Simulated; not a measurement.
# Calculated ¹⁷O NMR of the central transition for LaScO₃

Cell: a COD entry whose atoms were relaxed with PBE, the cell held.

```
La Sc O
1.0
     5.79070    0.00000    0.00000
     0.00000    8.09450    0.00000
     0.00000    0.00000    5.68030
La Sc O
4 4 12
Direct
  0.95533 0.25000 0.01105
  0.04467 0.75000 0.98895
  0.54467 0.75000 0.51105
  0.45533 0.25000 0.48895
  0.50000 0.00000 0.00000
  0.50000 0.50000 0.00000
  0.00000 0.00000 0.50000
  0.00000 0.50000 0.50000
  0.29670 0.94685 0.70351
  0.70330 0.44685 0.29649
  0.20330 0.05315 0.20351
  0.79670 0.55315 0.79649
  0.70330 0.05315 0.29649
  0.29670 0.55315 0.70351
  0.79670 0.94685 0.79649
  0.20330 0.44685 0.20351
  0.53361 0.25000 0.89972
  0.46639 0.75000 0.10028
  0.96639 0.75000 0.39972
  0.03361 0.25000 0.60028
```

Sites (sets of like atoms) are named by element and the number of their first atom in this list.

Level of theory: DFT, PBE, plane waves and PAW, scalar-relativistic, 420 eV cutoff, Γ-centred 4×3×4 k-points, Fermi–Dirac smearing 0.02 eV.

¹⁷O has I = 5/2 and Q = -25.58 mb (Pyykkö 2018); at 16.4 T its Larmor frequency is ν₀ = 94.7 MHz. Only the quadrupole interaction is simulated: positions count from each site's isotropic chemical shift, and J coupling is left out, as are shift anisotropy and dipolar coupling, which fast spinning averages.

The O sites: O9 (atoms 9, 10, 11, 12, 13, 14, …; 2 Sc at 2.10–2.12 Å, 1 La at 2.41 Å; also 2 La at 2.70–2.89 Å); O17 (atoms 17, 18, 19, 20; 2 Sc at 2.11 Å, 2 La at 2.38–2.52 Å).

Fitted components of the simulated spectrum:

```tsv
component	|C_Q| (MHz)	η
A	0.521	0.26
B	1.20	0.23
```

Q: Which site most likely gives which component?

A: By the calculation, A is O17, B is O9. At O9 V_zz stands upright on the plane through its three neighbours (within 8°). Like point charges on the first shell alone (each adding as 1/d³) would give the same order.

Without spin–orbit coupling (the program notes it for La) the gradients can shift by some per cent, and by up to a factor of two, as the program warns.

The relaxation (5 steps) took 76 s of wall time (76 s of CPU time) and 0.84 GiB at its peak, on 1 thread of Intel Xeon 6975P-C (Granite Rapids) (x86_64; 44 cores open to the job, memory cap 3.0 GiB, no GPU), a shared host with a load of 0.3 a core.
